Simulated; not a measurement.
# A series in volume scale on GaAs

All results are calculated. Free energy against uniform scaling of the volume at fixed shape and fractions; periodic cell, basis, potentials, k mesh and filling as listed.

The cell before it is scaled or strained (space group Imm2, No. 44):
```
CELL_PARAMETERS angstrom
-2.47800 2.63170 1.48480
2.47800 -2.63170 1.48480
2.47800 2.63170 -1.48480
ATOMIC_POSITIONS crystal
Ga 0.60206 0.10206 0.50000
As 0.95242 0.95242 0.00000
```

Settings of every row: functional r2SCAN; dispersion D3(BJ)+ATM; potentials PAW; wave cutoff 761.92 eV; density cutoff 3047.7 eV; k mesh 7x7x7; k shift 0x0x0; occupations fermi dirac; smearing width 0.05 eV; spin none; SCF threshold exponent -7.

Limits: coarse k mesh, up to 40 meV an atom off; the cell comes from a prototype or a list of computed structures and needn't be the stable phase.

| row | volume scale | V (Å³/atom) | energy above lowest point (meV/atom) |
| --- | --- | --- | --- |
| 1 | 0.88 | 17.042 | 31.9 |
| 2 | 0.92 | 17.817 | ? |
| 3 | 0.96 | 18.591 | 0 |
| 4 | 1 | 19.366 | 10.2 |
| 5 | 1.04 | 20.14 | 32.9 |
| 6 | 1.08 | 20.915 | 65.4 |
| 7 | 1.12 | 21.69 | 105.4 |

Question: what energy above lowest point should row 2 give?

Worked fit of energy above lowest point. Take u = (V_r/V)^(2/3) − 1 with V_r = 19.753 Å³ an atom, which is twice the finite (Eulerian) strain; such expansions in the strain, on which the Birch-Murnaghan equation of state is built, carry the rest volume and the bulk modulus. The shown rows have u = 0.10342, 0.04125, 0.01328, -0.01285, -0.03739, -0.06046. Least squares give energy above lowest point = 20.2 − 872.99 × u + 9117.4 × u² + 4044 × u³ meV/atom; a parabola predicts inner rows, each left out in turn, worse (root mean square 0.65 against 0.049 meV/atom). All shown rows lie on it to the printed digit. Its lowest point lies at u = 0.0464, or V = 18.45 Å³ an atom, and the curvature there gives the bulk modulus at fixed shape and fractions, B = (4/9)(1 + u)² E″(u)/V = 81.8 GPa. Letting shape and atoms relax would as a rule lower it, by much in layered, chain or molecular crystals. The withheld row has u = 0.07119, so the fit gives 20.2 − 872.99 × (0.07119) + 9117.4 × (0.07119)² + 4044 × (0.07119)³ = 5.7 meV/atom.

The calculation gave 5.8 meV/atom. The fit lies 0.1 meV/atom (1.7 % of the value, 0.095 % of the column's range) below it, one unit of the last digit.

Timing: 7 timed runs behind this (inputs of 2 atoms) needed 15 to 18 s of wall time each (median 17 s), on one thread of Arm Neoverse V2. The hosts were shared, and the program was a development build.
